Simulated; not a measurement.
MnO:

```
Mn O
1.0
     0.00000    2.22391    2.22391
     2.22391    0.00000    2.22391
     2.22391    2.22391    0.00000
Mn O
1 1
Direct
  0.00000 0.00000 0.00000
  0.50000 0.50000 0.50000
```

The cell is a database's computed one.

Base run:

```yaml
Program: an electronic-structure code
Functional: PBEsol
Potentials_or_basis: all-electron LAPW, scalar-relativistic
Cutoff: 324 eV (chosen from the basis error)
Basis_error_allowed: 0.001 eV/atom
k_mesh: 10 × 10 × 10
Occupations: fermi-dirac, width 0.05 eV
Spin: collinear spin, ferromagnetic start
Starting_moments: "[4.0, 0.0] μB"
```

Its results: pressure -7.1 GPa; net moment 4.77 μB per cell; site moments Mn +4.31; O +0.23 μB.

**Question.** After a change of settings the same cell gave: pressure 0.1 GPa; net moment 4.79 μB per cell; site moments Mn +4.34; O +0.24 μB. Which change was it?
A. functional from PBEsol to PBE
B. functional from PBEsol to r2SCAN
C. functional from PBEsol to LDA

**Answer.** A.

PBE binds less tightly than PBEsol, so the same cell stands under more pressure.

Caveats: a cell with one magnetic atom can't hold antiferromagnetic order, which such compounds often take.

Wall-clock times with 2 atoms in the input: LDA band structure, 13 s; PBE band structure, 13 s; PBEsol band structure, 13 s; r2SCAN band structure, 23 s. They ran on 2 threads of Arm Neoverse V2. The times give a sense of scale, and aren't a controlled comparison. The hosts were shared with other jobs. The program was a development build.
